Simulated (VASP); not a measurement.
## NaHF2: single point with PBE

The system is NaHF2.

```
CELL_PARAMETERS angstrom
1.73700 1.00286 4.58333
-1.73700 1.00286 4.58333
0.00000 -2.00571 4.58333
ATOMIC_POSITIONS crystal
Na 0.97906 0.01866 0.00294
F 0.58647 0.57327 0.58825
F 0.40795 0.42649 0.42281
H 0.49845 0.50004 0.50565
```

The cell isn't the ideal one: atoms moved at random, drawn with an rms of 0.05 Å.

```yaml
Program: VASP 6.6.1
Task: single point
Functional: PBE
Potentials_or_basis: VASP PAW PBE potentials, release 64 (Na_pv, F, H)
Cutoff: 520 eV
k_mesh: 9 × 9 × 9
Occupations: fermi-dirac, width 0.05 eV
Spin: no spin polarisation
```

```yaml
Pressure: 2.5 GPa
Largest_force: 0.651 eV/Å
Band_gap_on_the_k_mesh: 6.94 eV, indirect (least direct gap 7.09 eV)
```

Forces on the atoms (eV/Å):
```
Na   0.183 -0.033  0.064
F   -0.118  0.033  0.640
F   -0.046  0.004 -0.591
H   -0.019 -0.004 -0.113
```

Stress tensor (GPa, compression positive):
```
 0.93 -0.20  0.49
-0.20  0.82 -0.14
 0.49 -0.14  5.66
```

Levels at points of the mesh, in eV from the valence-band top:
| k point | band 8 | band 9 | band 10 | band 11 | band 12 | band 13 | band 14 | band 15 |
| --- | --- | --- | --- | --- | --- | --- | --- | --- |
| (0.00, 0.00, 0.00) | -0.54 | -0.22 | -0.21 | -0.15 | 6.94 | 13.24 | 14.38 | 17.87 |

It took 8 min on 1 thread of Intel(R) Xeon(R) Platinum 8488C (Sapphire Rapids), with other jobs on the host, peak memory 0.44 GiB.

Caveat: an odd mesh through Γ misses points on the zone boundary, where band edges often lie.
